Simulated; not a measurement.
The system is YbS.

```xyz
2
Lattice="0.0000 2.8385 2.8385 2.8385 0.0000 2.8385 2.8385 2.8385 0.0000" Properties=species:S:1:pos:R:3 pbc="T T T"
Yb    2.8385    2.8385    2.8385
S     0.0000    0.0000    0.0000
```

* Program: an electronic-structure code
* Task: relaxation of cell and atoms
* Functional: BLYP
* Dispersion: D4
* Potentials or basis: built-in PAW
* Cutoff: 420 eV (not typed: the program's choice for these potentials)
* k mesh: 8 × 8 × 8
* Occupations: fermi-dirac, width 0.05 eV
* Spin: collinear spin, ferromagnetic start
* Starting moments: [1.0, 0.0] μB

At the start: volume 22.87 Å³/atom.

**Question.** Where does the relaxation end?

**Answer.** It ends after 5 steps and the volume is 21.46 Å³/atom (-6.2 %); space group Fm-3m (No. 225, to 0.05 Å); moment 0.00 μB per cell.

The path:
```csv
step,energy change (eV),largest force (eV/Å),volume (Å³)
1,0.0000,0.0000,45.74
2,-0.0258,0.0000,41.60
3,-0.0339,0.0000,43.07
4,-0.0341,0.0000,42.92
5,-0.0334,0.0000,42.92
```

Final structure:
```xyz
2
Lattice="0.0000 2.7790 2.7790 2.7790 0.0000 2.7790 2.7790 2.7790 0.0000" Properties=species:S:1:pos:R:3 pbc="T T T"
Yb    2.7790    2.7790    2.7790
S     0.0000    0.0000    0.0000
```

Caveat: the plane-wave basis is chosen anew once the cell has moved, so the energies of steps on either side of that aren't comparable; without U or exact exchange the f levels are misplaced, which can close gaps and shift moments and volumes; pairwise dispersion overbinds metals, which lowers pressure and volume; the PAW data sets come from PBE, with cores solved anew for the run's functional, which leaves a small shift of forces and pressure; the starting moments weren't kept.

Run time: the BLYP+D4 cell relaxation behind this (2 atoms in its input) took 14 s of wall time on 2 threads of Arm Neoverse V1, with a peak memory of 0.36 GiB. The command was `dft run input.yaml --threads 2 --pin off --max-ram 5632MiB --backend cpu --events-out ev --progress --plain --runs-dir out`. The host was shared, and the program was a development build.
